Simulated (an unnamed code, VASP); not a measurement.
# One calculation of MoSe2, two programs

```
Mo Se
1.0
     1.64600    0.95032    6.46400
    -1.64600    0.95032    6.46400
     0.00000   -1.90064    6.46400
Mo Se
1 2
Direct
  0.66670 0.66670 0.66670
  0.25037 0.25037 0.25037
  0.41670 0.41670 0.41670
```

Alike in both runs: task single point; functional PBE; k mesh 7 × 7 × 7; occupations gaussian, width 0.05 eV; collinear spin; Hubbard terms Mo d U = 5.0 eV.

```csv
,VASP,unnamed code
version,VASP 6.6.1,unnamed code
potentials or method,"VASP PAW PBE potentials, release 64 (Mo_sv, Se)","scalar-relativistic, plane waves, PAW"
plane-wave cutoff (eV),520,420
valence electrons in the cell,26,46
```

```tsv
	VASP	unnamed code	unnamed code less VASP
gap on the k mesh at the Fermi level (eV)	1.04	1.00	-0.036
least direct gap on the mesh (eV)	1.75	1.59	-0.160
pressure (GPa)	10.5	7.5	-3.03
largest component of the traceless stress (GPa)	3.75	3.13	-0.619
rms of the force components (eV/Å)	0.676	0.482	-0.1939
net moment per atom (μB)	0.00	0.00	0.000
```

The programs project onto different local orbitals, so the same U acts differently. Atom by atom the forces differ by 0.194 eV/Å (rms over components). The two sets of potentials don't hold the same shells in valence. The unnamed code warned: «seeded_moment_not_kept».

Caveats: an odd mesh through Γ misses points on the zone boundary, where band edges often lie; forces of over 1 eV/Å show positions far from the minimum, so gaps and moduli don't describe the material at rest. The state reached can hang on the start; a lower one may exist.

Time and hardware:

- unnamed code: 107 s of wall time on 2 threads of an Arm Neoverse V2, started by `dft run input.yaml --threads 2 --pin off --max-ram 3072MiB --backend cpu --events-out ev --progress --plain --runs-dir out`.

Each run was timed once on a shared host, so it is rough. A run may also have computed things that aren't shown. The unnamed code was a development build.
